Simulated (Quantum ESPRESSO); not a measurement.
Here is a Quantum ESPRESSO 7.5 calculation.

pw.in

```
&CONTROL
  calculation = 'scf'
  prefix = 'pwscf'
  outdir = './tmp'
  pseudo_dir = './pseudo'
  tprnfor = .true.
  disk_io = 'low'
/
&SYSTEM
  ibrav = 0
  nat = 5
  ntyp = 2
  ecutwfc = 74
  nbnd = 45
  occupations = 'smearing'
  smearing = 'fd'
  degauss = 0.00367493
/
&ELECTRONS
  conv_thr = 5d-09
  electron_maxstep = 150
  mixing_beta = 0.3
  mixing_mode = 'local-TF'
/
ATOMIC_SPECIES
Ta   180.9479 Ta.upf
W    183.8400 W.upf
CELL_PARAMETERS angstrom
   2.8156310853    0.0000000000    0.0000000000
  -0.9649541523    2.6451166123    0.0000000000
   0.0000000000    0.0000000000   24.0427968200
ATOMIC_POSITIONS crystal
Ta     0.0000000000    0.0000000000    0.3119437417
W      0.5000000000    0.5000000000    0.4059718708
Ta     0.0000000000    0.0000000000    0.5000000000
W      0.5000000000    0.5000000000    0.5940281292
Ta     0.0000000000    0.0000000000    0.6880562583
K_POINTS automatic
10 10 1 0 0 0
```

The input pp_density.in:

```
&INPUTPP
  prefix = 'pwscf'
  outdir = './tmp'
  filplot = 'density.dat'
  plot_num = 0
/
&PLOT
  nfile = 1
  filepp(1) = 'density.dat'
  iflag = 3
  output_format = 6
  fileout = 'density.cube'
/
```

The input pp_potential.in:

```
&INPUTPP
  prefix = 'pwscf'
  outdir = './tmp'
  filplot = 'potential.dat'
  plot_num = 11
/
&PLOT
  nfile = 1
  filepp(1) = 'potential.dat'
  iflag = 3
  output_format = 6
  fileout = 'potential.cube'
/
```

pp_elf.in

```
&INPUTPP
  prefix = 'pwscf'
  outdir = './tmp'
  filplot = 'elf.dat'
  plot_num = 8
/
&PLOT
  nfile = 1
  filepp(1) = 'elf.dat'
  iflag = 3
  output_format = 6
  fileout = 'elf.cube'
/
```

Potentials or basis: PseudoDojo 0.4.1 SR PBE standard.

The run is started by

```console
$ OMP_NUM_THREADS=1 pw.x -in pw.in > pw.out
$ OMP_NUM_THREADS=1 pp.x -in pp_density.in > pp_density.out
$ OMP_NUM_THREADS=1 pp.x -in pp_potential.in > pp_potential.out
$ OMP_NUM_THREADS=1 pp.x -in pp_elf.in > pp_elf.out
```

Estimate the work function of the upper face.

4.78 eV.

What does it give for the work function of the lower face?

4.78 eV.

Predict the band gap on the k mesh.

none (metal or under the smearing width).

Forces on the atoms (eV/Å):
```
Ta   0.000  0.000  0.233
W    0.000  0.000 -0.404
Ta   0.000  0.000  0.000
W    0.000  0.000  0.404
Ta   0.000  0.000 -0.233
```

The run has no spin-orbit coupling, so splittings on Ta, W are missing.

Timing: the Quantum ESPRESSO run behind this took 17 min on one thread of Arm Neoverse V1. The host was shared, so the time is rough.
